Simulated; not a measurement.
# Cu2WS4: the cost of one run

Computed with an electronic-structure code (DFT PBE+D3(BJ), scalar-relativistic, plane waves, PAW, unless a step's input says otherwise).

39 further runs of the same task are left out: 39 set aside as unsound or not needed.

### 1 Starting point

It takes space group P-42m (No. 111, tetragonal). Conventional cell: a = 5.379 Å, b = 5.379 Å, c = 5.066 Å, α = 90.00°, β = 90.00°, γ = 90.00°. Cu (site symmetry 222) is surrounded by 4 S at 2.30 Å. Around W (site symmetry -42m) lie 4 S at 2.24 Å. S (site symmetry m) is surrounded by 1 W at 2.24 Å and 2 Cu at 2.30 Å.

Coordinates:

```xyz
7
Lattice="5.3792 0.0000 0.0000 0.0000 5.3792 0.0000 0.0000 0.0000 5.0661" Properties=species:S:1:pos:R:3 pbc="T T T"
Cu    0.0000    2.6896    0.0000
Cu    2.6896    0.0000    0.0000
W     0.0000    0.0000    0.0000
S     1.2933    4.0859    1.2993
S     4.0859    4.0859    3.7669
S     1.2933    1.2933    3.7669
S     4.0859    1.2933    1.2993
```

It goes back to an entry of the Materials Project, which need not be the stable form.

It is the result of an earlier relaxation at this level (volume 20.94 Å³/atom; gap on the mesh: 1.24 eV).

### 2 What is varied

Atoms count from 1 in the order of the input.

The energy is mapped over a free internal coordinate and the cell.

- shift of S4 along [-1 1 0], its symmetry partners moved as symmetry demands (measured in the relaxed cell): 9 values from −0.269 to 0.269 Å
- volume per atom at fixed shape: 9 values from 19.27 to 22.62 Å³

Nothing else is relaxed (all other coordinates fixed). Energies count from the relaxed crystal. Points are written as (first, second).

### 3 The run at (−0.269 Å, 21.78 Å³)

input.yaml reads:

```yaml
crystal:
  lattice:
    - [5.4499408175, 0.0, 0.0]
    - [0.0, 5.4499408175, 0.0]
    - [0.0, 0.0, 5.1327770754]
  atoms:
    - { symbol: Cu, position: [0.0, 0.5, 0.0] }
    - { symbol: Cu, position: [0.5, 0.0, 0.0] }
    - { symbol: W, position: [0.0, 0.0, 0.0] }
    - { symbol: S, position: [0.2757816405, 0.7242183595, 0.2564612487] }
    - { symbol: S, position: [0.7242183595, 0.7242183595, 0.7435387513] }
    - { symbol: S, position: [0.2757816405, 0.2757816405, 0.7435387513] }
    - { symbol: S, position: [0.7242183595, 0.2757816405, 0.2564612487] }
basis:
  ecutwfc: 520.0
kpoints:
  mp_grid: { grid: [6, 6, 6] }
hamiltonian:
  xc: pbe
  dispersion: d3bj
scf:
  occupations: { method: gaussian, width: 0.05 }
output:
  forces: true
  stress: true
  eigenvalues: true
  write_density: true
  write_potential: true
  elf: true
  volumetric_format: npy
```

On the command line:

```sh
> dft run input.yaml --threads 4 --pin off --max-ram 8192MiB --backend cpu --events-out ev --progress --plain --runs-dir out
```

**Question.** How long does this run take on 4 threads of Arm Neoverse V2, shared host, and how much memory does it need?

About 10 s, with a peak of 0.69 GiB.
